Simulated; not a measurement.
The system is EuFe2As2.

```xyz
5
Lattice="0.0000 2.7773 6.0295 2.7492 0.0000 6.0295 2.7492 2.7773 0.0000" Properties=species:S:1:pos:R:3 pbc="T T T"
Eu    0.0000    0.0000    0.0000
As    2.7492    2.7773    7.6792
As    2.7492    2.7773    4.3798
Fe    1.3746    1.3886    3.0147
Fe    4.1237    4.1659    9.0442
```

Base run:

| Property | Result |
| --- | --- |
| Program | unnamed code |
| Functional | LDA |
| Potentials or basis | all-electron LAPW, scalar-relativistic |
| Cutoff | 309 eV (chosen from the basis error) |
| Basis error allowed | 0.002 eV/atom |
| k mesh | 7 × 7 × 7 |
| Occupations | fermi-dirac, width 0.05 eV |
| Spin | collinear spin, ferromagnetic start |
| Starting moments | [7.0, 0.0, 0.0, 3.0, 3.0] μB |

Its results: pressure -14.3 GPa; net moment 7.99 μB per cell; site moments Eu +6.72; As -0.04; Fe +0.55 μB; largest force 1.435 eV/Å.

Problem. The run is repeated on the same cell with these changes: functional from LDA to r2SCAN. What comes out?

Solution. Pressure 1.8 GPa; net moment 12.36 μB per cell; site moments Eu +6.79; As -0.06; Fe +2.72 μB; largest force 1.161 eV/Å.

Caveats: an open f shell can end in a state above the lowest; only a ferromagnetic start was run, and an antiferromagnetic order may lie lower in energy; forces of over 1 eV/Å show positions far from the minimum, so gaps and moduli don't describe the material at rest.

Wall time of the runs with 5 atoms in the input: LDA band structure, 7.3 min; r2SCAN band structure, 8.2 min. They ran on 4 threads of Intel Xeon at 2.5 GHz (Skylake/Cascade Lake). The times give a sense of scale, and aren't a controlled comparison. The hosts were shared with other jobs. The program was a development build.
